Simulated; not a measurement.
YN:

```
CELL_PARAMETERS angstrom
0.00000 2.64799 2.64799
2.64799 0.00000 2.64799
2.64799 2.64799 0.00000
ATOMIC_POSITIONS crystal
Y 0.00000 0.00000 0.00000
N 0.25000 0.25000 0.25000
```

The cell comes from a database or a generator and needn't be the stable form of this composition.

Base run:

```yaml
Program: an electronic-structure code
Functional: PBEsol
Potentials_or_basis: built-in PAW
Cutoff: "420 eV (not typed: the program's choice for these potentials)"
k_mesh: 7 × 7 × 7
Occupations: fermi-dirac, width 0.05 eV
Spin: spin-orbit coupling, no magnetisation
```

Its results: band gap on the k mesh 2.01 eV, indirect (least direct gap 2.28 eV); pressure -4.4 GPa.

**Question.** After a change of settings the same cell gave: band gap on the k mesh 2.11 eV, indirect (least direct gap 2.35 eV); pressure -1.1 GPa. Which change was it?
A. k mesh from 7 × 7 × 7 to 9 × 9 × 9; spin from spin-orbit coupling, no magnetisation to no spin polarisation; potential files from those of the base run to others of the same set
B. functional from PBEsol to LDA
C. functional from PBEsol to PBE

**Answer.** C.

PBE binds less tightly than PBEsol, so the same cell stands under more pressure.

Caveats: the k mesh misses the band edges, so the gap on the mesh is wider than the one along the path; the PAW data sets come from PBE, with cores solved anew for the run's functional, which leaves a small shift of forces and pressure (some runs).

Wall time of the runs with 2 atoms in the input: PBEsol band structure, 2.9 s; PBE band structure with spin-orbit coupling, 8.6 s; LDA band structure with spin-orbit coupling, 8.9 s; PBEsol band structure with spin-orbit coupling, 12 s. They ran on 2 threads of Arm Neoverse V1. The times give a sense of scale, and aren't a controlled comparison. The hosts were shared with other jobs. The program was a development build.
